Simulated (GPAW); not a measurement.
Runs of GPAW 26.7.0 on V. Symmetry: Im-3m, No. 229, cubic system. Conventional cell: a = 3.029 Å, b = 3.029 Å, c = 3.029 Å, α = 90.00°, β = 90.00°, γ = 90.00°. V (site symmetry m-3m) is surrounded by 8 V at 2.62 Å. 

```csv
task,level,potentials or basis,cell,smearing,optimizer,fmax,max steps,convergence,band path,gap on the mesh (eV),pressure (GPa),moment (μB),relaxed volume (Å³/atom)
relaxation of cell and atoms,PBE,"GPAW PAW data sets (gpaw-data 1.2.1), pw",relaxed,fermi-dirac 0.05 eV,BFGS,0.02 eV/Å,100,density=1e-05 forces=0.0001,-,none,0.0,0.00,(b)
band structure,LDA,"the program's PAW data sets (release 1.2.1) made for this functional, pw",as given,fermi-dirac 0.05 eV,-,-,-,-,"GHNGPH,PN",-,-17.1,0.00,-
relaxation of cell and atoms,PBEsol,"PAW data sets generated in the run's folder for this functional, pw",relaxed,fermi-dirac 0.05 eV,FIRE,0.01 eV/Å,40,density=1e-05 forces=0.0001,-,none,0.0,0.00,13.05
single point,PBE,"GPAW PAW data sets (gpaw-data 1.2.1), pw",as given,gaussian 0.011 eV,-,-,-,-,-,none,-4.2,0.10,-
band structure,PBE,"GPAW PAW data sets (gpaw-data 1.2.1), pw",as given,fermi-dirac 0.05 eV,-,-,-,-,"GHNGPH,PN",-,-4.3,0.00,-
band structure,PBEsol,"PAW data sets generated in the run's folder for this functional, pw",as given,fermi-dirac 0.05 eV,-,-,-,-,"GHNGPH,PN",-,(d),0.00,-
relaxation of cell and atoms,LDA,"the program's PAW data sets (release 1.2.1) made for this functional, pw",relaxed,fermi-dirac 0.05 eV,FIRE,0.02 eV/Å,40,density=1e-05 forces=0.0001,-,none,0.0,0.00,12.55
relaxation of cell and atoms,RPBE,"the program's PAW data sets (release 1.2.1) made for this functional, pw",relaxed,fermi-dirac 0.05 eV,FIRE,0.01 eV/Å,100,density=1e-05 forces=0.0001,-,none,0.0,0.00,(c)
band structure,revPBE,"the program's PAW data sets (release 1.2.1) made for this functional, pw",as given,fermi-dirac 0.05 eV,-,-,-,-,"GHNGPH,PN",-,-0.9,0.00,-
band structure,RPBE,"the program's PAW data sets (release 1.2.1) made for this functional, pw",as given,fermi-dirac 0.05 eV,-,-,-,-,"GHNGPH,PN",-,(a),0.00,-
```

Alike in all rows: spin collinear, ferromagnetic start; k mesh 12 × 12 × 12; cutoff (eV) 600.

Problem. Fill in the values left out.

Solution. (a) 0.3; (b) 13.55; (c) 13.92; (d) -10.7.

Caveats: each step starts from the last one's moments, so a moment once lost doesn't come back (some runs); the real-space grid changes only in steps as the cell moves (some runs); so large a pressure means that the cell lies far from this level's equilibrium, or that cutoff or potentials fall short (some runs).

A gap of «none» marks a metal or a gap under the smearing width.

Time and hardware: 10 timed runs behind this took 23 to 78 s of wall time each (median 30 s), on one thread of Intel Xeon Platinum 8488C (Sapphire Rapids). Among them: LDA band structure, 23 s; revPBE band structure, 27 s; PBE single point, 29 s; RPBE band structure, 31 s; PBE cell relaxation, 40 s; PBEsol cell relaxation, 78 s. Each time covers all that its run computed. The hosts were shared, so the times are rough.
